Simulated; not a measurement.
**Al3Cu: the effect of functional**

Crystal: Al3Cu.

```
Cu Al
1.0
     2.77841    0.00000    0.00000
     0.00000    2.77841    0.00000
     0.00000    0.00000    7.51340
Cu Al
1 3
Direct
  0.00000 0.00000 0.00000
  0.50000 0.50000 0.77388
  0.50000 0.50000 0.22612
  0.00000 0.00000 0.50000
```

The cell comes from a database or a generator and needn't be the stable form of this composition.

Alike in all runs:

| Item | Value |
| --- | --- |
| Program | unnamed code |
| Task | band structure |
| Potentials or basis | all-electron LAPW, scalar-relativistic |
| Basis error allowed | 0.002 eV/atom |
| k mesh | 10 × 10 × 4 |
| Occupations | fermi-dirac, width 0.05 eV |
| Spin | no spin polarisation |

| functional | cutoff | pressure (GPa) | largest force (eV/Å) |
| --- | --- | --- | --- |
| PBEsol | 223 eV (chosen from the basis error) | ? | ? |
| LDA | 224 eV (chosen from the basis error) | -2.0 | 0.32 |
| r2SCAN | 223 eV (chosen from the basis error) | 0.7 | 0.15 |

Q: What does the run with functional PBEsol give?

A: Pressure 1.0 GPa; largest force 0.21 eV/Å.

Wall-clock times with 4 atoms in the input: LDA band structure, 14 s; PBEsol band structure, 15 s; r2SCAN band structure, 16 s. They ran on 2 threads of Arm Neoverse V2. The times give a sense of scale, and aren't a controlled comparison. The hosts were shared, and the program was a development build.
